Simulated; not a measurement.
Calculated quadrupolar parameters for In₂O₃ under strain

The cell is an entry of the Crystallography Open Database (COD), relaxed with PBE at fixed cell and then changed (z stretched by 1 %, ions relaxed).

```
CELL_PARAMETERS angstrom
2.74350 1.58396 4.88503
-2.74350 1.58396 4.88503
0.00000 -3.16792 4.88503
ATOMIC_POSITIONS crystal
In 0.35726 0.35726 0.35726
In 0.14274 0.14274 0.14274
In 0.64274 0.64274 0.64274
In 0.85726 0.85726 0.85726
O 0.54619 0.95381 0.25000
O 0.25000 0.54619 0.95381
O 0.95381 0.25000 0.54619
O 0.45381 0.04619 0.75000
O 0.75000 0.45381 0.04619
O 0.04619 0.75000 0.45381
```

Atoms are numbered from 1 in the order listed; like atoms form one site, named after its first atom.

Level of theory: DFT, PBE, plane waves and PAW, scalar-relativistic, 420 eV cutoff, Γ-centred 7×7×7 k-points, Fermi–Dirac smearing 0.02 eV.

V_zz is the principal component of the electric field gradient with the largest magnitude, η = (V_xx − V_yy)/V_zz and C_Q = eQV_zz/h.

¹¹³In: I = 9/2, Q = 761.0 mb; ¹⁷O: I = 5/2, Q = -25.58 mb. Q values from Pyykkö, Mol. Phys. 116, 1328 (2018).

(1) Give the quadrupolar parameters of the distinct sites.

## Answers

(1) 

```
site  atoms (order as listed)          first shell  V_zz (10²¹ V/m²)     η  C_Q (MHz)
  In               1, 2, 3, 4   6 O at 2.13–2.26 Å              4.27  0.00       78.5
   O        5, 6, 7, 8, 9, 10  4 In at 2.13–2.26 Å             -4.48  0.61       2.77
```

An axis of threefold or higher order runs through In, so V_zz lies along it and η is zero.

Without spin–orbit coupling (the program notes it for In) the gradients can shift by some per cent, and by up to a factor of two, as the program warns. At this changed cell the PBE pressure is 7 GPa.

The relaxation (4 steps) took 15 s of wall time (55 s of CPU time) and 0.65 GiB at its peak, on 4 threads of Arm Neoverse V2 (aarch64; 8 cores open to the job, memory cap 8.0 GiB, no GPU), a shared host with a load of 0.7 a core.
